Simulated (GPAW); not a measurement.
The system is Te2Au.

```
CELL_PARAMETERS angstrom
3.59735 -2.20730 0.00000
3.59735 2.20730 0.00000
-0.00336 0.00000 5.07030
ATOMIC_POSITIONS crystal
Au 0.00000 0.00000 0.00000
Te 0.31065 0.31065 0.71167
Te 0.68935 0.68935 0.28833
```

Base run:

* Program: GPAW 26.7.0
* Functional: LDA
* Potentials or basis: the program's PAW data sets (release 1.2.1) made for this functional
* Cutoff: 450 eV
* Basis: pw
* k mesh: 6 × 6 × 4
* Occupations: fermi-dirac, width 0.05 eV
* Spin: no spin polarisation

Its results: band gap on the k mesh none (metal or under the smearing width); pressure -4.5 GPa; largest force 0.134 eV/Å.

**Question.** The run is repeated on the same cell with these changes: functional from LDA to PBEsol; potentials or basis from the program's PAW data sets (release 1.2.1) made for this functional to PAW data sets generated in the run's folder for this functional. What comes out?

**Answer.** Band gap on the k mesh none (metal or under the smearing width); pressure -2.8 GPa; largest force 0.231 eV/Å.

Caveats: with these Cu and Au data sets, volumes or pressures lay over 1.5 % or 2 GPa off other programs in two to four cells of ten; the cutoff is short for stress and forces, so pressures can be off by a GPa or more.

Wall time of the runs with 3 atoms in the input: LDA single point, 17 s; PBEsol single point, 20 s. They ran on one thread of Intel Xeon 6975P-C (Granite Rapids). The times give a sense of scale, and aren't a controlled comparison. The hosts were shared with other jobs.
